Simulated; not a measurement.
**Calculated field gradients at the nuclei for RbPH₂O₄**

The cell is a computed structure from the Materials Project (it need not be an observed phase), taken as it stands.

Space group P2_1/m (No. 11); a = 4.9017, b = 6.2169, c = 7.5463 Å, β = 108.14°.

| site | Wyckoff | site symmetry | x | y | z |
| --- | --- | --- | --- | --- | --- |
| Rb | 2e | m | 0.7908 | 0.7500 | 0.7428 |
| H3 | 2e | m | 0.8213 | 0.2500 | 0.6188 |
| H5 | 2b | -1 | 0.5000 | 0.0000 | 0.0000 |
| P | 2e | m | 0.2963 | 0.2500 | 0.7525 |
| O9 | 2e | m | 0.0053 | 0.2500 | 0.5829 |
| O11 | 2e | m | 0.5377 | 0.2500 | 0.6662 |
| O13 | 4f | 1 | 0.2907 | 0.0448 | 0.8703 |

One atom of each set is listed.

Computed with an electronic-structure code: DFT, PBE, plane waves and PAW, scalar-relativistic, 420 eV cutoff, Γ-centred 5×4×3 k-points, Fermi–Dirac smearing 0.02 eV.

C_Q = eQV_zz/h, which is 24.18 MHz for Q = 1 b and V_zz = 10²¹ V/m²; η = (V_xx − V_yy)/V_zz.

⁸⁵Rb: I = 5/2, Q = 276.0 mb; H-2: I = 1, Q = 2.858 mb; ¹⁷O: I = 5/2, Q = -25.58 mb. Quadrupole moments are those of Pyykkö's year-2017 table.

```
site  atoms                                                         first shell  V_xx, V_yy, V_zz (10²¹ V/m²)     η  C_Q (MHz)
  Rb      2                         4 O at 2.93–3.00 Å; also 6 O at 3.32–3.43 Å            -0.27, -0.78, 1.04  0.49       6.97
  H3      2                                   1 O at 1.02 Å; also 1 O at 1.54 Å            -1.05, -1.31, 2.36  0.11      0.163
  H5      2                                           2 O at 1.21 Å, angle 180°            -0.15, -0.34, 0.49  0.38      0.034
   P      2                                                  4 O at 1.52–1.59 Å           -0.055, -2.16, 2.21  0.95          –
  O9      2       1 H at 1.02 Å, 1 P at 1.59 Å, angle 116°; also 1 Rb at 2.93 Å          -0.98, -10.62, 11.60  0.83      -7.17
 O11      2              1 P at 1.52 Å; also 1 H at 1.54 Å, 3 Rb at 3.00–3.33 Å            -4.26, -5.24, 9.50  0.10      -5.88
 O13      4  1 H at 1.21 Å, 1 P at 1.56 Å, angle 119°; also 2 Rb at 2.97–3.32 Å            -1.86, -7.63, 9.50  0.61      -5.87
```

At H3 V_zz points along its bond to O (within 1°). At H5 V_zz points along the line of its two bonds (within 3°). At O11 V_zz points along its bond to P (within 1°).

P has no stable isotope with a ground-state quadrupole moment in the table, so no C_Q is given.

Without spin–orbit coupling (the program notes it for Rb) the gradients can shift by some per cent, and by up to a factor of two, as the program warns. Where η is near 1 the sign of V_zz means little.

Run time: the run behind this (16 atoms in its input) took 13 s of wall time on one thread of Intel Xeon 6975P-C (Granite Rapids). Launch command: `dft run input.yaml --threads 1 --pin off --max-ram 2560MiB --backend cpu --events-out ev --progress --plain --runs-dir out`. The host was shared, and the program was a development build.
